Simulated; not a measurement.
## MgAl2C2 (P-3m1): zone-centre phonons and dielectric response

Perturbation theory with PBEsol on the PBEsol cell, ground state and force constants on a 9×9×4 mesh. The values are computed, spin-unpolarised, and not measurements.

Space group P-3m1 (No. 164), trigonal; conventional cell a = 3.376 Å, c = 5.774 Å, 11.40 Å³ an atom. Around Mg lie 6 C at 2.49 Å; around Al lie 4 C at 2.00–2.20 Å; around C lie 4 Al at 2.00–2.20 Å and 3 Mg at 2.49 Å.

```cif
data_structure
_symmetry_space_group_name_H-M 'P-3m1'
_symmetry_Int_Tables_number 164
_cell_length_a 3.3757
_cell_length_b 3.3757
_cell_length_c 5.7743
_cell_angle_alpha 90.000
_cell_angle_beta 90.000
_cell_angle_gamma 120.000
_cell_volume 56.98
loop_
_atom_site_label
_atom_site_type_symbol
_atom_site_symmetry_multiplicity
_atom_site_Wyckoff_symbol
_atom_site_fract_x
_atom_site_fract_y
_atom_site_fract_z
_atom_site_occupancy
Mg1 Mg 1 a 0.00000 0.00000 0.00000 1
Al1 Al 2 d 0.66667 0.33333 0.35000 1
C1 C 2 d 0.33333 0.66667 0.26931 1
```

Optical modes without the longitudinal term:

| ω (cm⁻¹) | degeneracy | IR intensity, summed over the level ((D/Å)²/amu) |
| --- | --- | --- |
| 219 | 2 | 11.01 |
| 286 | 1 | 45.49 |
| 303 | 2 | 0.00 |
| 381 | 1 | 0.00 |
| 482 | 1 | 12.85 |
| 564 | 1 | 0.00 |
| 644 | 2 | 0.00 |
| 648 | 2 | 96.71 |

All optical modes at Γ are real, from 219 to 648 cm⁻¹ without the longitudinal term; this says nothing of other wave vectors. With the long-range field the highest mode reaches 816 cm⁻¹. The program warns that the force constants, and all that is formed from them, aren't settled on this k mesh. Of the real levels 4 are infrared active, the strongest at 648 cm⁻¹.

The clamped-ion dielectric constant comes out as 7.69 along x and y, 8.95 along z. With the ions relaxed, ε⁰ is 16.3 along x and y, 31.8 along z. Born charges, averaged over directions: Mg +2.28, Al +2.18, C -3.31 e.

For comparison, on the r2SCAN cell the mean ε∞ is 7.28 with r2SCAN (ground state on 9×9×4; least gap 2.12 eV in its run on 12×12×4 and the special points), 8.01 with PBE.

Timing: 8 timed runs behind this took 1 to 62 s of wall time each (median 6.1 s), on 4 threads of Intel Xeon Platinum 8488C (Sapphire Rapids). Of these: PBE band structure (5 atoms), 1 s; PBE relaxation (5 atoms), 1.8 s; r2SCAN single point (5 atoms), 1.9 s; PBEsol relaxation (5 atoms), 3.8 s; r2SCAN relaxation (5 atoms), 8.4 s; PBEsol phonon run, 29 s. Launch command: `dft run input.yaml --threads 4 --pin off --max-ram 5529MiB --backend cpu --events-out ev --progress --plain --runs-dir out`. Each time covers all that its run computed. The hosts were shared, and the program was a development build.
